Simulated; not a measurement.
# TePb, one cell by several methods

```
Te Pb
1.0
     0.00000    3.22700    3.22700
     3.22700    0.00000    3.22700
     3.22700    3.22700    0.00000
Te Pb
1 1
Direct
  0.50000 0.50000 0.50000
  0.00000 0.00000 0.00000
```

Atom numbers follow the list: Te1, Pb2.

The conventional cell has a = 6.454 Å, b = 6.454 Å, c = 6.454 Å, α = 90.00°, β = 90.00°, γ = 90.00°. Around Te (atom 1) lie 6 Pb at 3.23 Å. Pb (atom 2) has 6 Te at 3.23 Å as nearest neighbours.

The cell is COD entry 9008696, as deposited and not checked against the literature; nothing was relaxed.

Spin–orbit coupling is left out, though it moves levels of the heavy atoms by tenths of an eV or more.

Methods: DFT, PBE, PAW with the program's default frozen-core files, scalar-relativistic; DFT, PBE, all-electron PAW with datasets made for the crystal, scalar-relativistic; DFT, PBE, all-electron LAPW, scalar-relativistic.

For PAW: a Γ-centred 10×10×10 k mesh, Fermi–Dirac smearing of 0.03 eV, cutoff 420 eV, no spin polarisation. The crystal-made all-electron datasets (AE datasets) take a cutoff of 240 eV at this cell. LAPW targets a basis error of 0.5 meV/atom. The runs share mesh, smearing and spin set-up. Plane-wave (PAW) pressures include the program's estimate of the Pulay term.

Stress and pressure are positive in compression.

Levels count from the top of the valence band.

```
                      quantity     PAW  AE datasets    LAPW
                pressure (GPa)    2.31         2.32    2.32
                 band gap (eV)   0.723        0.722   0.721
highest filled level at X (eV)  -2.830       -2.830  -2.830
  lowest empty level at X (eV)   3.275        3.273   3.273
highest filled level at L (eV)   0.000        0.000   0.000
  lowest empty level at L (eV)   0.723        0.722   0.721
highest filled level at Γ (eV)  -1.370       -1.371  -1.371
  lowest empty level at Γ (eV)   4.077        4.076   4.076
```

Cost: 3 timed runs behind this (inputs of 2 atoms) took 18 to 32 s of wall time each, on one thread of Intel Xeon Platinum 8259CL (Skylake/Cascade Lake). Launch command: `dft run input.yaml --threads 1 --pin off --max-ram 2048MiB --backend cpu --events-out ev --progress --plain --runs-dir out`. The hosts were shared, so the times are rough. The program was a development build.
